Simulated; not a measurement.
Could CaSn3 exist in this structure?

Plane-wave DFT with scalar-relativistic PAW potentials. The crystal relaxes under PBE to Pm-3m with a = 4.774 Å, 27.20 Å³/atom. No spin polarisation.

```xyz
4
Lattice="4.7737 0.0000 0.0000 0.0000 4.7737 0.0000 0.0000 0.0000 4.7737" Properties=species:S:1:pos:R:3 pbc="T T T"
Ca    0.0000    0.0000    0.0000
Sn    0.0000    2.3869    2.3869
Sn    2.3869    0.0000    2.3869
Sn    2.3869    2.3869    0.0000
```

Test it against the elements, against displacements at the zone centre and against strain.

- Energy over the elements: -0.387 eV/atom (PBE, standard states in the same functional, gases uncorrected)
- Optical modes at Γ: all 9 real, 42 to 183 cm⁻¹ (PBEsol, no gap at this level, so no LO-TO term)
- Least eigenvalue of the elastic tensor: 27 GPa (PBEsol, smearing 0.15 eV on a cell relaxed with it; where the run has no gap this value hangs on mesh and smearing)

It passes all three tests. So it is a local minimum against everything tried and bound against the elements. Modes at other wave vectors, other structures and decomposition into other compounds weren't tested here. The modes and the tensor belong to cells relaxed at their own level (25.80 Å³/atom for the tensor), not to the cell shown; modes and shear constants soften as a cell grows, so the larger cell shown may fail a test that the smaller one passes.

Timing: 7 timed runs behind this needed 0.71 s to 4 min of wall time each (median 24 s), on 1 to 4 threads of Intel Xeon Platinum 8375C (Ice Lake), where recorded. Of these: PBE cell relaxation (4 atoms), 38 s on one thread; PBEsol elastic-constant run (4 atoms), 2.6 min on one thread; PBEsol phonon run, 4 min on one thread. This isn't a like-for-like benchmark. Some hosts were shared, so the times are rough. The program was a development build.
